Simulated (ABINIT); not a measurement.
# CuO (Tenorite) (C2/c) in ABINIT: equation of state

How stiff is CuO (Tenorite) in PBEsol, and what volume does it want? The cell is scaled to several volumes.

Program: ABINIT 10.8.3 (patched build). These are calculated values, not measurements. Logs are shortened: lines on timing, memory, paths and dates and some standing lists are left out, and cuts for length are marked. The log counts tension as positive stress, the text compression.

## Step 1: The crystal as given

It takes space group C2/c (No. 15, monoclinic). Conventional cell: a = 4.684 Å, b = 3.423 Å, c = 5.129 Å, α = 90.00°, β = 99.54°, γ = 90.00°. Cu (site symmetry -1) has 4 O at 1.95 to 1.96 Å as nearest neighbours. O (site symmetry 2) has 4 Cu at 1.95 to 1.96 Å as nearest neighbours.

## Step 2: Equation of state, PBEsol

run.abi reads:

```
# Datasets: one volume each
ndtset 7
getwfk -1
scalecart1 3*0.9795861087
scalecart2 3*0.9864848297
scalecart3 3*0.9932883884
scalecart4 3*1.0000000000
scalecart5 3*1.0066227096
scalecart6 3*1.0131594038
scalecart7 3*1.0196128224

# Pseudopotentials
pp_dirpath "./"
pseudos "Cu.GGA_PBE-JTH.xml, O.GGA_PBE-JTH.xml"

# Structure
acell 3*1.0
rprim
     4.4254551250    -3.2338883171     0.0000000000
     4.4254551250     3.2338883171     0.0000000000
    -1.6063190351     0.0000000000     9.5579879301
ntypat 2
znucl 29 8
natom 4
typat 1 1 2 2
xred
     0.5000000000     0.0000000000     0.5000000000
     0.0000000000     0.5000000000     0.0000000000
     0.4184000000     0.5816000000     0.7500000000
     0.5816000000     0.4184000000     0.2500000000
chkprim 0
chksymtnons 0
tolsym 1.0e-6

# Plane-wave basis
ecut 26.0
pawecutdg 48.0
pawxcdev 0

# k points
kptopt 1
ngkpt 10 10 5
nshiftk 1
shiftk 0.0 0.0 0.0

# Exchange and correlation
ixc -116133

# Bands and occupations
nband 30
occopt 3
tsmear 0.05 eV

# SCF cycle
nstep 100
tolvrs 1.0e-9

# Output
iomode 3
prtwf 1
prtden 0
prteig 0
prtebands 0
enunit 2
```

Potentials or basis: JTH PAW PBE v2.0.

On the command line:

```console
abinit run.abi > log 2>&1
```

run.abo:

```text
.Version 10.8.3 of ABINIT
 DATASET    1 : space group C2/c (# 15); Bravais mC (1-face-center monocl.)
================================================================================
 Values of the parameters that define the memory need for DATASET  1.
     intxc =       0    ionmov =       0      iscf =      17    lmnmax =      18
     lnmax =       6     mgfft =      45  mpssoang =       3    mqgrid =    3001
     natom =       4  nloc_mem =       2    nspden =       1   nspinor =       1
    nsppol =       1      nsym =       4    n1xccc =       1    ntypat =       2
    occopt =       3   xclevel =       2
       mpw =        1650          nfft =       32805          nkpt =         141
 PAW method is used; the additional fine FFT grid is defined by:
   mgfftf=        60    nfftf =     77760
================================================================================
================================================================================
[... 71 lines left out ...]
 DATASET    7 : space group C2/c (# 15); Bravais mC (1-face-center monocl.)
================================================================================
 Values of the parameters that define the memory need for DATASET  7.
     intxc =       0    ionmov =       0      iscf =      17    lmnmax =      18
     lnmax =       6     mgfft =      48  mpssoang =       3    mqgrid =    3040
     natom =       4  nloc_mem =       2    nspden =       1   nspinor =       1
    nsppol =       1      nsym =       4    n1xccc =       1    ntypat =       2
    occopt =       3   xclevel =       2
       mpw =        1860          nfft =       34992          nkpt =         141
 PAW method is used; the additional fine FFT grid is defined by:
   mgfftf=        64    nfftf =     82944
================================================================================
================================================================================

--------------------------------------------------------------------------------
------------- Echo of variables that govern the present computation ------------
--------------------------------------------------------------------------------
 -outvars: echo values of preprocessed input variables --------
            acell      1.0000000000E+00  1.0000000000E+00  1.0000000000E+00 Bohr
              amu      6.35460000E+01  1.59994000E+01
          chkprim           0
      chksymtnons           0
             ecut      2.60000000E+01 Hartree
           enunit           2
           getwfk          -1
                       outvar_i_n : Printing only first  50 k-points.
              ixc     -116133
           jdtset        1    2    3    4    5    6    7
                       outvar_i_n : Printing only first  50 k-points.
         kptrlatt       10    0    0      0   10    0      0    0    5
          kptrlen1     4.74708768E+01
          kptrlen2     4.78051897E+01
          kptrlen3     4.81348911E+01
          kptrlen4     4.84601367E+01
          kptrlen5     4.87810742E+01
          kptrlen6     4.90978432E+01
          kptrlen7     4.94105768E+01
            natom           4
            nband          30
           ndtset           7
            ngfft1         27      27      45
            ngfft2         27      27      45
            ngfft3         27      27      48
            ngfft4         27      27      48
            ngfft5         27      27      48
            ngfft6         27      27      48
            ngfft7         27      27      48
          ngfftdg1         36      36      60
          ngfftdg2         36      36      60
          ngfftdg3         36      36      64
          ngfftdg4         36      36      64
          ngfftdg5         36      36      64
          ngfftdg6         36      36      64
          ngfftdg7         36      36      64
             nkpt         141
            nstep         100
             nsym           4
           ntypat           2
                       prtocc : prtvol=0, do not print more k-points.
           occopt           3
        pawecutdg      4.80000000E+01 Hartree
         pawxcdev           0
           prtden           0
        prtebands           0
           prteig           0
            rprim1     4.3351143651E+00 -3.1678720725E+00  0.0000000000E+00
                       4.3351143651E+00  3.1678720725E+00  0.0000000000E+00
                      -1.5735278129E+00  0.0000000000E+00  9.3628722034E+00
            rprim2     4.3656443453E+00 -3.1901817658E+00  0.0000000000E+00
                       4.3656443453E+00  3.1901817658E+00  0.0000000000E+00
                      -1.5846093598E+00  0.0000000000E+00  9.4288100955E+00
            rprim3     4.3957531890E+00 -3.2121837148E+00  0.0000000000E+00
                       4.3957531890E+00  3.2121837148E+00  0.0000000000E+00
                      -1.5955380456E+00  0.0000000000E+00  9.4938384274E+00
            rprim4     4.4254551250E+00 -3.2338883171E+00  0.0000000000E+00
                       4.4254551250E+00  3.2338883171E+00  0.0000000000E+00
                      -1.6063190351E+00  0.0000000000E+00  9.5579879301E+00
            rprim5     4.4547636291E+00 -3.2553054203E+00  0.0000000000E+00
                       4.4547636291E+00  3.2553054203E+00  0.0000000000E+00
                      -1.6169572196E+00  0.0000000000E+00  9.6212877085E+00
            rprim6     4.4836914760E+00 -3.2764443593E+00  0.0000000000E+00
                       4.4836914760E+00  3.2764443593E+00  0.0000000000E+00
                      -1.6274572359E+00  0.0000000000E+00  9.6837653528E+00
            rprim7     4.5122507904E+00 -3.2973139943E+00  0.0000000000E+00
                       4.5122507904E+00  3.2973139943E+00  0.0000000000E+00
                      -1.6378234851E+00  0.0000000000E+00  9.7454470499E+00
          spgroup          15
           tolsym      1.00000000E-06
           tolvrs      1.00000000E-09
           tsmear      1.83746611E-03 Hartree
            typat      1  1  2  2
           useylm           1
                       outvars : Printing only first  50 k-points.
           xangst1     7.3068433418E-01 -8.3818285335E-01  2.4773092977E+00
                       1.1470218636E+00  8.3818285335E-01  0.0000000000E+00
                       1.6695374331E+00  2.7358288333E-01  3.7159639465E+00
                       2.0858749624E+00 -2.7358288333E-01  1.2386546488E+00
           xangst2     7.3583016804E-01 -8.4408574397E-01  2.4947557125E+00
                       1.1550997484E+00  8.4408574397E-01  0.0000000000E+00
                       1.6812951263E+00  2.7550958683E-01  3.7421335688E+00
                       2.1005647067E+00 -2.7550958683E-01  1.2473778563E+00
           xangst3     7.4090501926E-01 -8.4990720897E-01  2.5119614682E+00
                       1.1630662054E+00  8.4990720897E-01  0.0000000000E+00
                       1.6928906316E+00  2.7740971301E-01  3.7679422023E+00
                       2.1150518177E+00 -2.7740971301E-01  1.2559807341E+00
           xangst4     7.4591128610E-01 -8.5564999943E-01  2.5289346956E+00
                       1.1709249992E+00  8.5564999943E-01  0.0000000000E+00
                       1.7043294288E+00  2.7928415981E-01  3.7934020434E+00
                       2.1293431419E+00 -2.7928415981E-01  1.2644673478E+00
           xangst5     7.5085123993E-01 -8.6131672089E-01  2.5456830957E+00
[... 24 lines left out ...]
                       2.2127275625E+00  1.6169441585E+00  0.0000000000E+00
                       3.2207158487E+00  5.2777057335E-01  7.1684909476E+00
                       4.0238753662E+00 -5.2777057335E-01  2.3894969825E+00
            xcart5     1.4189032048E+00 -1.6276527102E+00  4.8106438543E+00
                       2.2273818146E+00  1.6276527102E+00  0.0000000000E+00
                       3.2420457144E+00  5.3126584459E-01  7.2159657814E+00
                       4.0505243242E+00 -5.3126584459E-01  2.4053219271E+00
            xcart6     1.4281171200E+00 -1.6382221797E+00  4.8418826764E+00
                       2.2418457380E+00  1.6382221797E+00  0.0000000000E+00
                       3.2630985491E+00  5.3471571944E-01  7.2628240146E+00
                       4.0768271670E+00 -5.3471571944E-01  2.4209413382E+00
            xcart7     1.4372136527E+00 -1.6486569972E+00  4.8727235249E+00
                       2.2561253952E+00  1.6486569972E+00  0.0000000000E+00
                       3.2838831766E+00  5.3812164387E-01  7.3090852874E+00
                       4.1027949191E+00 -5.3812164387E-01  2.4363617625E+00
             xred      5.0000000000E-01 -1.7648092724E-17  5.0000000000E-01
                      -1.0325459547E-17  5.0000000000E-01  0.0000000000E+00
                       4.1840000000E-01  5.8160000000E-01  7.5000000000E-01
                       5.8160000000E-01  4.1840000000E-01  2.5000000000E-01
            znucl       29.00000    8.00000

================================================================================

 chkinp: Checking input parameters for consistency, jdtset=   1.

 chkinp: Checking input parameters for consistency, jdtset=   2.
[... 48 lines left out ...]
- pspini: atom type   2  psp file is ./O.GGA_PBE-JTH.xml
 Pseudopotential format is: paw10
 basis_size (lnmax)=  4 (lmn_size=  8), orbitals=   0   0   1   1
 Spheres core radius: rc_sph= 1.41465230
 Shapefunction is SIN type: shapef(r)=[sin(pi*r/rshp)/(pi*r/rshp)]**2
 Radius for shape functions =  1.20231231
 Compensation charge density is not taken into account in XC energy/potential

   4.18034755E+03                                ecore*ucvol(ha*bohr**3)
--------------------------------------------------------------------------------

================================================================================

--- !BeginCycle
iteration_state: {dtset: 1, }
solver: {iscf: 17, nstep: 100, nline: 4, wfoptalg: 10, }
tolerances: {tolvrs: 1.00E-09, }
...
[... 1485 lines left out ...]
-Cartesian components of stress tensor (GPa)         [Pressure= -1.1432E+01 GPa]
- sigma(1 1)=  1.23398324E+01  sigma(3 2)=  0.00000000E+00
- sigma(2 2)=  7.14879306E+00  sigma(3 1)= -6.37046717E-01
- sigma(3 3)=  1.48070145E+01  sigma(2 1)=  0.00000000E+00

== END DATASET(S) ==============================================================
================================================================================

 -outvars: echo values of variables after computation  --------
            acell      1.0000000000E+00  1.0000000000E+00  1.0000000000E+00 Bohr
           etotal1    -4.2782031709E+02
           etotal2    -4.2782185979E+02
           etotal3    -4.2782258110E+02
           etotal4    -4.2782255242E+02
           etotal5    -4.2782186232E+02
           etotal6    -4.2782058317E+02
           etotal7    -4.2781877954E+02
            fcart1     5.4210108624E-20  1.0842021725E-19  6.7762635780E-21
                       5.4210108624E-20  1.0842021725E-19  6.7762635780E-21
                      -1.9361291330E-19 -2.4741481845E-03 -2.4721452692E-20
                       8.5192696053E-20  2.4741481845E-03  1.1168925536E-20
            fcart2    -4.9669743420E-20 -0.0000000000E+00 -8.3475157019E-21
                      -4.9669743420E-20 -0.0000000000E+00 -8.3475157019E-21
                      -1.4768983143E-19 -3.9876321195E-03  9.3806712944E-21
                       2.4702931827E-19  3.9876321195E-03  7.3143601094E-21
            fcart3    -0.0000000000E+00 -0.0000000000E+00 -0.0000000000E+00
                      -0.0000000000E+00 -0.0000000000E+00 -0.0000000000E+00
[... 66 lines left out ...]
                       1.1709249992E+00  8.5564999943E-01  0.0000000000E+00
                       1.7043294288E+00  2.7928415981E-01  3.7934020434E+00
                       2.1293431419E+00 -2.7928415981E-01  1.2644673478E+00
           xangst5     7.5085123993E-01 -8.6131672089E-01  2.5456830957E+00
                       1.1786796955E+00  8.6131672089E-01  0.0000000000E+00
                       1.7156167076E+00  2.8113377770E-01  3.8185246436E+00
                       2.1434451631E+00 -2.8113377770E-01  1.2728415479E+00
           xangst6     7.5572703391E-01 -8.6690984328E-01  2.5622139685E+00
                       1.1863336741E+00  8.6690984328E-01  0.0000000000E+00
                       1.7267573879E+00  2.8295937285E-01  3.8433209527E+00
                       2.1573640281E+00 -2.8295937285E-01  1.2811069842E+00
           xangst7     7.6054071168E-01 -8.7243171090E-01  2.5785342427E+00
                       1.1938901433E+00  8.7243171090E-01  0.0000000000E+00
                       1.7377561392E+00  2.8476171044E-01  3.8678013640E+00
                       2.1711055707E+00 -2.8476171044E-01  1.2892671213E+00
             xred      5.0000000000E-01 -1.7648092724E-17  5.0000000000E-01
                      -1.0325459547E-17  5.0000000000E-01  0.0000000000E+00
                       4.1840000000E-01  5.8160000000E-01  7.5000000000E-01
                       5.8160000000E-01  4.1840000000E-01  2.5000000000E-01
 Calculation completed.
```

Run time: 36 min. Hardware: 1 thread of Arm Neoverse V1, shared host; peak memory 0.33 GiB.

Results:

```yaml
Equilibrium_volume: 10.02 Å³/atom
Bulk_modulus_at_fixed_shape_and_positions: 187 GPa
Pressure_derivative_of_the_bulk_modulus: 4.7
```

Energy against volume, from the lowest point:
```
volume (Å³/atom)  energy (meV/atom)
           9.527              15.40
           9.730               4.91
           9.932               0.00
          10.135               0.20
          10.338               4.89
          10.540              13.59
          10.743              25.86
```

Caveat: pressures at fixed basis lie under the slope of the energies; the cell was scaled at fixed shape and fractional positions, which overstates the stiffness of a crystal with free parameters, most of all of layers and chains; the PAW data sets were made with another functional, which shifts forces and pressure a little; the run has no spin polarisation.
